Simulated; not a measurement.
Here is a calculation.

Contents of input.yaml:

```yaml
crystal:
  lattice:
    - [3.2671707815, 0.0, 0.0]
    - [-1.6335853907, 2.8294528953, 0.0]
    - [0.0, 0.0, 24.65118633]
  atoms:
    - { symbol: Ti, position: [0.66666667, 0.33333334, 0.3042449925] }
    - { symbol: S, position: [0.0, 0.0, 0.3694966617] }
    - { symbol: Ti, position: [0.66666667, 0.33333334, 0.4347483308] }
    - { symbol: S, position: [0.0, 0.0, 0.5] }
    - { symbol: Ti, position: [0.66666667, 0.33333334, 0.5652516692] }
    - { symbol: S, position: [0.0, 0.0, 0.6305033383] }
    - { symbol: Ti, position: [0.66666667, 0.33333334, 0.6957550075] }
hamiltonian:
  xc: pbe
  pseudopotentials: { kind: paw }
kpoints:
  mp_grid: { grid: [9, 9, 1] }
scf:
  occupations: { method: fermi_dirac, width: 0.05 }
output:
  forces: true
  eigenvalues: true
efield:
  axis: 3
  dipole_correction: true
  ramp_width: 0.04
```

Potentials or basis: built-in PAW.

Command:

```bash
$ dft run input.yaml --threads 4 --pin off --max-ram 11264MiB --backend cpu --events-out ev --progress --plain --runs-dir out
```

(1) Estimate the work function of the upper face.

(2) Predict the band gap on the k mesh.

## Answers

(1) 4.25 eV.

(2) none (metal or under the smearing width).

The PBE single point behind this (7 atoms in its input) needed 2.8 s of wall time on 4 threads of Arm Neoverse V1, with a peak memory of 0.54 GiB. The host was shared, so the time is rough. The program was a development build.
